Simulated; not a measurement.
## LuN: from pressures at one cell to lattice constants

```
CELL_PARAMETERS angstrom
0.00000 2.38300 2.38300
2.38300 0.00000 2.38300
2.38300 2.38300 0.00000
ATOMIC_POSITIONS crystal
Lu 0.00000 0.00000 0.00000
N 0.50000 0.50000 0.50000
```

Conventional cell: a = 4.766 Å, b = 4.766 Å, c = 4.766 Å, α = 90.00°, β = 90.00°, γ = 90.00°. Lu (atom 1) is surrounded by 6 N at 2.38 Å. N (atom 2) is surrounded by 6 Lu at 2.38 Å.

The cell is COD entry 9008670, as deposited and not checked against the literature; nothing was relaxed.

Spin–orbit coupling is left out, though it moves levels of the heavy atoms by tenths of an eV or more.

All-electron LAPW, scalar-relativistic.

Numerical set-up: a Γ-centred 9×9×9 k mesh, Fermi–Dirac smearing of 0.03 eV, basis error target 0.25 meV/atom, no spin polarisation.

With PBE, a Birch–Murnaghan fit over five volumes gives V0 = 13.50 Å³/atom, B0 = 169.3 GPa and B0′ = 4.13. At the listed cell (13.53 Å³/atom) the functionals give these pressures:

```json
{"functional": "PBE", "P (GPa)": "-0.42"}
{"functional": "LDA", "P (GPa)": "-12.03"}
{"functional": "PBEsol", "P (GPa)": "-6.90"}
{"functional": "r²SCAN", "P (GPa)": "-3.29"}
```

(1) Taking the stiffness at this cell, B = B0 + B0′P = 167.5 GPa, to hold for all functionals, estimate each one's zero-pressure volume for this shape.

(2) A second PBEsol run at V/V(cell) = 1.04 gives -12.47 GPa. Use both PBEsol points to improve its estimate.

## Answers

(1) Murnaghan's form from the cell, V0 = V (1 − B0′P/B)^(−1/B0′), gives LDA 12.71, PBEsol 13.03, r²SCAN 13.28 Å³/atom, against 13.50 for PBE; in length, LDA -2.0 %, PBEsol -1.2 %, r²SCAN -0.5 % from PBE. Each functional's own stiffness differs, by 20 to 30 % at times, and the shifts of volume are uncertain by as much.

(2) The mean modulus over that step is −ΔP/Δln V = 142 GPa. A Murnaghan curve with the same B0′ through both points has B0 = 182 GPa and V0 = 12.99 Å³/atom, which replaces the first estimate of 13.03.

Time and hardware: 8 timed runs behind this (inputs of 2 atoms) took 11 to 20 s of wall time each (median 13 s), on one thread of Arm Neoverse V2 (where recorded). Launch command of the longest: `dft run input.yaml --threads 1 --pin off --max-ram 2048MiB --backend cpu --events-out ev --progress --plain --runs-dir out`. Some hosts were shared with other jobs. The program was a development build.
